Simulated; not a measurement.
# ZnAg: energy less free atoms and pressure against volume scale

Results calculated with an electronic-structure code, not measured. Periodic Kohn-Sham DFT of a crystal at fixed atoms, scaled to volume_scale times the given cell; pressure positive in compression, energy less spherical unpolarised free atoms, largest_vzz the field gradient of largest size among the nuclei.

The cell before it is scaled or strained (space group Pm-3m, No. 221):
```
CELL_PARAMETERS angstrom
3.15600 0.00000 0.00000
0.00000 3.15600 0.00000
0.00000 0.00000 3.15600
ATOMIC_POSITIONS crystal
Zn 0.50000 0.50000 0.50000
Ag 0.00000 0.00000 0.00000
```

Settings of every row: method all-electron LAPW; functional PBE; relativity scalar; k mesh 10x10x10; filling fermi-dirac; smearing width 0.03 eV; basis error target 1 meV/atom; nucleus gaussian.

Atom start moment: 0 on all atoms.

| row | volume scale | V (Å³/atom) | energy less free atoms (eV/atom) | pressure (GPa) |
| --- | --- | --- | --- | --- |
| 1 | 0.9405 | 14.782 | -1.9177 | 10.214 |
| 2 | 0.97 | 15.246 | -1.9411 | 6.057 |
| 3 | 1 | 15.717 | ? | ? |
| 4 | 1.03 | 16.189 | -1.9567 | -0.348 |
| 5 | 1.06 | 16.66 | -1.952 | -2.73 |

Question: what energy less free atoms and pressure should row 3 give?

Worked fit of energy less free atoms. Take u = (V_r/V)^(2/3) − 1 with V_r = 15.718 Å³ an atom, which is twice the finite (Eulerian) strain; such expansions in the strain, on which the Birch-Murnaghan equation of state is built, carry the rest volume and the bulk modulus. The shown rows have u = 0.04178, 0.02053, -0.01949, -0.03806. Least squares give energy less free atoms = −1.95364 + 0.3856 × u + 11.323 × u² eV/atom; a straight line predicts inner rows, each left out in turn, worse (root mean square 0.01 against 0.00038 eV/atom). The rows lie off it by 0.0001, -0.0001, 0.0002, -0.0001. Its lowest point lies at u = -0.0170, or V = 16.13 Å³ an atom, and the curvature there gives the bulk modulus at fixed shape and fractions, B = (4/9)(1 + u)² E″(u)/V = 96.6 GPa. The withheld row has u = 4e-05, so the fit gives −1.95364 + 0.3856 × (4e-05) + 11.323 × (4e-05)² = -1.9536 eV/atom.

The calculation gave -1.9536 eV/atom. The fit meets it to the printed digit.

Worked fit of pressure. Take u = (V_r/V)^(2/3) − 1 with V_r = 15.718 Å³ an atom, which is twice the finite (Eulerian) strain; such expansions in the strain, on which the Birch-Murnaghan equation of state is built, carry the rest volume and the bulk modulus. The shown rows have u = 0.04178, 0.02053, -0.01949, -0.03806. Least squares give pressure = 2.5452 + 159.914 × u + 563.39 × u² GPa; a straight line predicts inner rows, each left out in turn, worse (root mean square 0.52 against 0.023 GPa). The rows lie off it by 0.004, -0.009, 0.010, -0.005 (root mean square 0.0074 GPa). The pressure vanishes at u = -0.0169, or V = 16.13 Å³ an atom, and there the bulk modulus at fixed shape and fractions is B = −V dP/dV = (2/3)(1 + u) dP/du = 92.3 GPa. The withheld row has u = 4e-05, so the fit gives 2.5452 + 159.914 × (4e-05) + 563.39 × (4e-05)² = 2.552 GPa.

The calculation gave 2.55 GPa. The fit lies 0.002 GPa (0.015 % of the column's range) above it; its largest miss of a shown row is 0.010 GPa.

Time and hardware: 5 timed runs behind this (inputs of 2 atoms) took 7.3 to 9.5 s of wall time each (median 8.3 s), on one thread (processor not recorded). The program was a development build.
